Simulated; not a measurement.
# TaF3: pressure against volume

The task here is to estimate one member of a computed series from the others.

Program: an electronic-structure code. Level of theory: DFT LDA, scalar-relativistic. These are calculated values, not measurements.

**Starting point**

It takes space group Pm-3m (No. 221, cubic). Conventional cell: a = 3.901 Å, b = 3.901 Å, c = 3.901 Å, α = 90.00°, β = 90.00°, γ = 90.00°. Ta (site symmetry m-3m) is surrounded by 6 F at 1.95 Å. Around F (site symmetry 4/mmm) lie 2 Ta at 1.95 Å.

Coordinates:

```xyz
4
Lattice="3.9012 0.0000 0.0000 0.0000 3.9012 0.0000 0.0000 0.0000 3.9012" Properties=species:S:1:pos:R:3 pbc="T T T"
Ta    0.0000    0.0000    0.0000
F     1.9506    0.0000    0.0000
F     0.0000    1.9506    0.0000
F     0.0000    0.0000    1.9506
```

Atoms are numbered in the order of the input: Ta1, F2, F3, F4.

The first run:

input.yaml

```yaml
crystal:
  lattice:
    - [3.8484746178, 0.0, 0.0]
    - [0.0, 3.8484746178, 0.0]
    - [0.0, 0.0, 3.8484746178]
  atoms:
    - { symbol: Ta, position: [0.0, 0.0, 0.0] }
    - { symbol: F, position: [0.5, 0.0, 0.0] }
    - { symbol: F, position: [0.0, 0.5, 0.0] }
    - { symbol: F, position: [0.0, 0.0, 0.5] }
kpoints:
  mp_grid: { grid: [7, 7, 7] }
  band_path:
    path:
      - [0.0, 0.0, 0.0]
      - [0.0, 0.5, 0.0]
      - [0.5, 0.5, 0.0]
      - [0.0, 0.0, 0.0]
      - [0.5, 0.5, 0.5]
      - [0.0, 0.5, 0.0]
      - [0.5, 0.5, 0.5]
      - [0.5, 0.5, 0.0]
    npoints: 5
scf:
  occupations: { method: fermi_dirac, width: 0.03 }
hamiltonian:
  xc: lda
  pseudopotentials: { kind: all_electron, lapw: { basis_error: 0.001 } }
output:
  forces: true
  stress: true
  eigenvalues: true
```

Run with:

```sh
> dft run input.yaml --threads 1 --pin off --max-ram 4096MiB --backend cpu --events-out ev --progress --plain --runs-dir out
```

Steps of the session up to this table: Volume × 0.96, LAPW; Volume × 0.96, PAW; Volume × 0.96, crystal datasets; Volume × 0.99, LAPW; Volume × 0.99, PAW; Volume × 0.99, crystal datasets; Volume × 1.02, LAPW; Volume × 1.02, PAW; Volume × 1.02, crystal datasets; Volume × 1.06, LAPW; Volume × 1.06, PAW; Volume × 1.06, crystal datasets.

One of the session's tables, all rows but one given; the rest of the session is left out.

It belongs to the step «The equation of state». 

| method | volume (Å³/atom) | pressure (GPa) |
| --- | --- | --- |
| LAPW | 14.250 | 24.03 |
| LAPW | 14.695 | 17.46 |
| LAPW | 15.140 | 11.96 |
| LAPW | 15.734 | 5.75 |
| PAW | 14.250 | 24.12 |
| PAW | 14.695 | 17.53 |
| PAW | 15.140 | ? |
| PAW | 15.734 | 5.74 |
| crystal datasets | 14.250 | 24.03 |
| crystal datasets | 14.695 | 17.46 |
| crystal datasets | 15.140 | 11.96 |
| crystal datasets | 15.734 | 5.75 |

**Question.** Estimate the row for PAW, 15.140.

**Answer.** pressure (GPa): 12.01. In the column «pressure (GPa)» it lies between crystal datasets, 15.140 (11.96) and LAPW, 14.695 (17.46).

Limits of these values: Warnings in the runs' records: gradients without spin orbit, crystal datasets made.

Timing: 12 timed runs behind this (inputs of 4 atoms) took 3.4 to 56 s of wall time each (median 13 s), on one thread of Arm Neoverse V2. The hosts were shared with other jobs. The program was a development build.
